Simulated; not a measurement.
# Settings compared: FeAs

Launch command:

```bash
dft run input.yaml --threads 1 --pin off --max-ram 2560MiB --backend cpu --events-out ev --progress --plain --runs-dir out
```

Input:

```yaml
crystal:
  lattice:
    - [5.989527, 0.0, 0.0]
    - [0.0, 5.404286, 0.0]
    - [0.0, 0.0, 3.351472]
  atoms:
    - { symbol: Fe, position: [0.19, 0.01, 0.25] }
    - { symbol: Fe, position: [0.81, 0.99, 0.75] }
    - { symbol: Fe, position: [0.69, 0.49, 0.75] }
    - { symbol: Fe, position: [0.31, 0.51, 0.25] }
    - { symbol: As, position: [0.58, 0.2, 0.25] }
    - { symbol: As, position: [0.42, 0.8, 0.75] }
    - { symbol: As, position: [0.08, 0.3, 0.75] }
    - { symbol: As, position: [0.92, 0.7, 0.25] }
  symmetry: { tolerance: 0.0003 }
kpoints:
  mp_grid: { grid: [3, 4, 5], shift: [0, 0, 0] }
magnetization:
  spin_polarized: false
scf:
  occupations: { method: gaussian, width: 0.0216 }
hamiltonian:
  pseudopotentials: { kind: paw }
  xc: pbesol
basis:
  ecutwfc: 420
output:
  forces: true
  stress: true
  eigenvalues: true
```

Origin of the cell: a database entry, scaled a little.

Output of this run (shortened):

```
Pseudopotentials: kind: paw
Pseudopotential: Fe, paw, valence charge 16, recommended cutoff 420 eV (normal), Fe.paw
Pseudopotential: As, paw, valence charge 15, recommended cutoff 420 eV (normal), As.paw
Functional definition: PBEsol
  exchange = pbesol_x
  correlation = pbesol_c
Crystal: 8 atoms, lattice volume = 108.484 Å³
Basis set: ecut = 420 eV, 2145 PW (Γ), exchange–correlation on 90×80×48 points (8 copies of the dense FFT grid, shifted against one another)
Bands: 75, of which v1, the nominal top of the filled ones, is band 62 counted from 1 (61 counted from 0)
Symmetry: 8 space group operations
Space group: Pnma (ITA 62), of the structure as read, at distance tolerance 1.4e-3 Å
k-points: 18 of 60
[… 4 lines left out …]
Initial density: superposition of atomic densities (neutral atoms: chi_scale 0, normalization atom), corrected by the library's trained network
Functional: x = pbesol(κ = 0.804, μ = 0.123457), c = pbesol(β = 0.046)
SCF iter   1: F=—  HF=-37049.428558 eV  Δρ=1.56e-2  dr2=1.70e-1  defer=5
SCF iter   2: F=—  HF=-37049.406421 eV  Δρ=5.61e-3  dr2=2.39e-2  defer=102
SCF iter   3: F=—  HF=-37049.403889 eV  Δρ=1.23e-3  dr2=1.06e-3  defer=102
SCF iter   4: F=—  HF=-37049.403692 eV  Δρ=5.18e-4  dr2=1.49e-4  defer=102
SCF iter   5: F=—  HF=-37049.403684 eV  Δρ=1.90e-4  dr2=3.04e-5  defer=48
SCF iter   6: F=—  HF=-37049.403725 eV  Δρ=8.77e-5  dr2=5.40e-6  defer=89
SCF iter   7: F=—  HF=-37049.403722 eV  Δρ=2.50e-5  dr2=7.50e-7  defer=89
SCF iter   8: F=—  HF=-37049.403722 eV  Δρ=1.09e-5  dr2=1.02e-7  defer=89
SCF iter   9: F=-37049.403722 eV  HF=-37049.403722 eV  Δρ=5.64e-6  dr2=1.14e-8
SCF 1 converged in 9 iterations: F = -37049.403722 eV  dr2 = 1.14e-8
SCF converged after 9 iterations
Free energy (F): -37049.403722 eV
Harris-Foulkes:  -37049.403722 eV  (|F-HF|=7.72e-9)
Internal energy: -37049.398458 eV  (E = F + TS)
E sigma→0 (E₀):  -37049.401090 eV
Entropy (-TS):   -0.005264 eV (-0.658 meV/atom)
Fermi energy:    16.530995 eV
--- Per-component energies (eV) ---
  E_band       = -1534.527144
  E_kinetic    = 1839.313490
  E_local      = -14337.278254  (includes V_loc(G=0)·N_el)
  E_nonlocal   = -1793.204427
  E_hartree    = 6981.483785
  E_xc         = -789.250876
  E_vxc        = -931.189932  (∫ρ·V_xc dr)
  E_paw        = -12516.854398  (= ΣΔE_a)
  E_vpaw       = -275.137666  (= ΣTr[D̂ρ^β])
  E_aug_tail   = 0.003321  (compensation charges beyond the density's cutoff)
  E_ewald      = -16438.193620
  E_core_change = 4.582521  (= ΣΔE_core)
  E_smearing   = -0.005264  (= −TS)
  Σ components = -37049.403722   (vs F -37049.403722, Δ=0.00e0)
--- Forces (eV/Å), atoms counted from 1 ---
  atom   1  Fe     0.753633    -0.327928     0.000000
  atom   2  Fe    -0.753633     0.327928     0.000000
  atom   3  Fe     0.753633     0.327928     0.000000
  atom   4  Fe    -0.753633    -0.327928     0.000000
  atom   5  As    -0.113614    -0.118438     0.000000
  atom   6  As     0.113614     0.118438     0.000000
  atom   7  As    -0.113614     0.118438     0.000000
  atom   8  As     0.113614    -0.118438     0.000000
  max |Σ_I F_I| component: 5.55e-17 eV/Å
--- Stress (GPa, compression-positive) ---
      -11.483099       0.000000       0.000000
        0.000000     -10.711301       0.000000
        0.000000       0.000000      -8.787451
  P = ⅓ Tr σ = -10.3273 GPa (-103.273 kbar)
```

The same input was run again with these changes:

1. `scf.n_extra_bands` default → 32; `hamiltonian.xc` pbesol → r2scan
2. `basis.xc_grid` default → 1; `hamiltonian.hubbard` default → { sites: [{ species: Fe, l: d, u_eff: 4.0 }], double_counting: fll }; `scf.mixing.preconditioner` default → kerker
3. `scf.lower_state_search` default → standard; `hamiltonian.dispersion` default → d4; `hamiltonian.xc` pbesol → pbe
4. `basis.ecutwfc` 420 → "120 eV"; `scf.max_iter` default → 80

```json
{"run": "base", "end": "converged", "SCF iterations": "9", "P (GPa)": "-10.33", "max force component (eV/Å)": "0.754", "moment (μB)": "–", "ΔE(σ→0) (meV/atom)": "0"}
{"run": "1", "end": "converged", "SCF iterations": "10", "P (GPa)": "-7.30", "max force component (eV/Å)": "0.909", "moment (μB)": "–", "ΔE(σ→0) (meV/atom)": "–"}
{"run": "2", "end": "converged", "SCF iterations": "13", "P (GPa)": "-9.66", "max force component (eV/Å)": "1.179", "moment (μB)": "–", "ΔE(σ→0) (meV/atom)": "–"}
{"run": "3", "end": "converged", "SCF iterations": "7", "P (GPa)": "-8.29", "max force component (eV/Å)": "0.774", "moment (μB)": "–", "ΔE(σ→0) (meV/atom)": "–"}
{"run": "4", "end": "converged", "SCF iterations": "13", "P (GPa)": "-184.85", "max force component (eV/Å)": "8.829", "moment (μB)": "–", "ΔE(σ→0) (meV/atom)": "143431.96"}
```

Energies are compared only where functional, datasets, charge and starting cell are the same.

Not properties of the system: run 4 (a cutoff far too low).

Caveats of the base run: no spin polarisation, so a magnetic state may lie lower; the k mesh is coarse if the cell is a metal.

Run 1: the cutoff lies below the datasets' advice.
Run 4: the cutoff lies below the datasets' advice.

The base run took 10 s on 1 thread of Arm Neoverse V2, on a shared host, peak memory 0.44 GiB, from the program's own first density.
